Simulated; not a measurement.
Levels at Γ against strain in SrC₂

```yaml
crystal:
  lattice:
    - [-2.05715, 2.05715, 3.38300]
    - [2.05715, -2.05715, 3.38300]
    - [2.05715, 2.05715, -3.38300]
  atoms:
    - { symbol: Sr, position: [0.00000, 0.00000, 0.00000] }
    - { symbol: C, position: [0.41200, 0.41200, 0.00000] }
    - { symbol: C, position: [0.58800, 0.58800, 0.00000] }
```

Atoms are numbered in the order listed.

Conventional cell: a = 4.114 Å, b = 4.114 Å, c = 6.766 Å, α = 90.00°, β = 90.00°, γ = 90.00°. Sr (atom 1) has 10 C at 2.79 to 2.97 Å as nearest neighbours. Around C (atom 2) lie 1 C at 1.19 Å.

The geometry is COD entry 1522125, unchecked; take it as a test cell.

Theory: DFT, PBEsol, all-electron LAPW, scalar-relativistic.

Sampling and basis: a Γ-centred 14×14×14 k mesh, Fermi–Dirac smearing of 0.03 eV, basis error target 0.5 meV/atom, no spin polarisation.

The strain is applied along the Cartesian axes of the cell as listed (the other components stay zero). Fractional coordinates are held (clamped ions).

The valence-band top of this crystal doesn't lie at Γ but 1.09 eV above the top filled level there.

Only quantities that a quadratic follows smoothly over the whole series are listed; rougher ones are left out.

```
    εzz  direct gap at Γ (eV)
-0.0200                 4.951
-0.0100                 4.902
 0.0000                 4.852
 0.0200                 4.753
```

Task: Fit the series and give the slopes at zero strain.

Result: Least-squares fits y = p0 + p1 x + p2 x² to the rows give direct gap at Γ (eV): p1 = -4.95, p2 = -0.45.

Task: One run, at εzz = 0.0100, is withheld. Predict its row.

Result: The fits give 4.803; the run gave 4.803.

Time and hardware: 5 timed runs behind this (inputs of 3 atoms) took 7.6 to 8.7 min of wall time each (median 8.1 min), on one thread of Arm Neoverse V1 or Arm Neoverse V2. Launch command: `dft run input.yaml --threads 1 --pin off --max-ram 4096MiB --backend cpu --events-out ev --progress --plain --runs-dir out`. The hosts were shared, and the program was a development build.
